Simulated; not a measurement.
A crystal relaxed with r2SCAN has space group P2_1 (No. 4) and a = 6.720 Å, b = 6.783 Å, c = 8.722 Å, β = 107.2°.

```tsv
atom	site	x	y	z
K	2a	0.7320	0.4874	0.9346
La	2a	0.2316	0.0036	0.5542
Ge	2a	0.2204	0.4735	0.3159
Xx	2a	0.0154	0.7349	0.7305
Xx	2a	0.4175	0.4709	0.1567
Xx	2a	0.9773	0.2404	0.7152
Xx	2a	0.4117	0.4284	0.5693
```

With r2SCAN the valence top lies at Γ and the conduction bottom at Y₂, 2.84 eV higher; the smallest vertical gap, at Γ–A (0.10 of the way from Γ), is 2.91 eV. A second conduction valley, at A, lies only 35 meV higher, so their order isn't settled. The HSE06 gap is indirect, 3.46 eV (Γ to Y₂), below the direct gap of 3.56 eV at Γ–A (0.10 of the way from Γ). A second conduction valley, at A, lies only 38 meV higher, so their order isn't settled. PBE gives an indirect gap of 2.46 eV, from Γ to Y₂; the least direct gap is 2.52 eV at Γ–A (0.10 of the way from Γ). Meshes: r2SCAN 4×4×4, HSE06 2×2×2, PBE 4×4×4. r2SCAN's ε∞ is 4.9, 4.7 and 3.7 along x, y and z.

**Question.** Which element is Xx?
A. Se
B. S
C. Te
D. O

**Answer.** B. Xx is S: KLaGeS₄ (P2_1) from a database structure. K is surrounded by 8 S at 3.26–3.67 Å; La is surrounded by 7 S at 2.91–3.11 Å; Ge is surrounded by 4 S at 2.18–2.23 Å; S is surrounded by 1 Ge at 2.22 Å and 2 La at 2.99–3.02 Å and 2 K at 3.38–3.41 Å; S is surrounded by 1 Ge at 2.18 Å and 1 La at 2.91 Å and 3 K at 3.26–3.67 Å; S is surrounded by 1 Ge at 2.21 Å and 2 La at 2.96–2.98 Å and 2 K at 3.32–3.55 Å; S is surrounded by 1 Ge at 2.23 Å and 2 La at 2.95–3.11 Å and 1 K at 3.30 Å.

The values are computed, spin-unpolarised, and not measurements.

Spin-orbit coupling is left out.

The meshes of the hybrids are coarse, so their gaps aren't converged to the digits shown.

For a response run the program warns that the ground state's bands aren't all converged, so ε∞ carries an extra error.

Cost: 7 timed runs behind this (inputs of 14 atoms) took 10 s to 3 min of wall time each (median 83 s), on one NVIDIA H100 GPU, with 2 threads of AMD EPYC 7R13 (Zen 3). For example: r2SCAN single point, 10 s; PBE band structure, 38 s; PBE relaxation, 42 s; HSE06 single point, 83 s; r2SCAN relaxation, 1.8 min. The times give a sense of scale, and aren't a controlled comparison. The hosts were shared with other jobs. The program was a development build.
